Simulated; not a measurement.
Input of a run:

input.yaml

```yaml
crystal:
  lattice:
    - [-2.0856048413, 2.0856048413, 6.2124597899]
    - [2.0856048413, -2.0856048413, 6.2124597899]
    - [2.0856048413, 2.0856048413, -6.2124597899]
  atoms:
    - { symbol: Ba, position: [0.0, 0.0, 0.0] }
    - { symbol: Ru, position: [0.25, 0.75, 0.5] }
    - { symbol: Ru, position: [0.75, 0.25, 0.5] }
    - { symbol: As, position: [0.34863274, 0.34863274, 0.0] }
    - { symbol: As, position: [0.65136726, 0.65136726, 0.0] }
hamiltonian:
  xc: pbe
  pseudopotentials: { kind: paw }
  dispersion: d4
kpoints:
  mp_grid: { grid: [9, 9, 9] }
scf:
  occupations: { method: fermi_dirac, width: 0.05 }
output:
  forces: true
  stress: true
relax:
  f_tol: 0.01
  max_steps: 40
  cell: { stress_tol: 0.05 }
```

Potentials or basis: built-in PAW.

The run is started by

```sh
$ dft run input.yaml --threads 2 --pin off --max-ram 5632MiB --backend cpu --events-out ev --progress --plain --runs-dir out
```

**Question.** What does it give for the relaxed volume?

**Answer.** 20.95 Å³/atom.

**Question.** Estimate the relaxed cell.

**Answer.** a = 6.727 Å, b = 6.727 Å, c = 6.727 Å, α = 143.97°, β = 143.97°, γ = 51.88°.

**Question.** Predict the space group after relaxing (to 0.05 Å).

**Answer.** I4/mmm (No. 139).

Final structure:
```xyz
5
Lattice="-2.0807 2.0807 6.0495 2.0807 -2.0807 6.0495 2.0807 2.0807 -6.0495" Properties=species:S:1:pos:R:3 pbc="T T T"
Ba    0.0000    0.0000    0.0000
Ru    2.0807    0.0000    3.0248
Ru    0.0000    2.0807    3.0248
As    0.0000    0.0000    4.2690
As    0.0000    0.0000    7.8301
```

 The run has no spin-orbit coupling, so splittings on Ba are missing.

Cost: the PBE+D4 cell relaxation behind this (5 atoms in its input) took 29 s (wall time) on 2 threads of Intel Xeon 6975P-C (Granite Rapids), with a peak memory of 0.68 GiB. The host was shared, and the program was a development build.
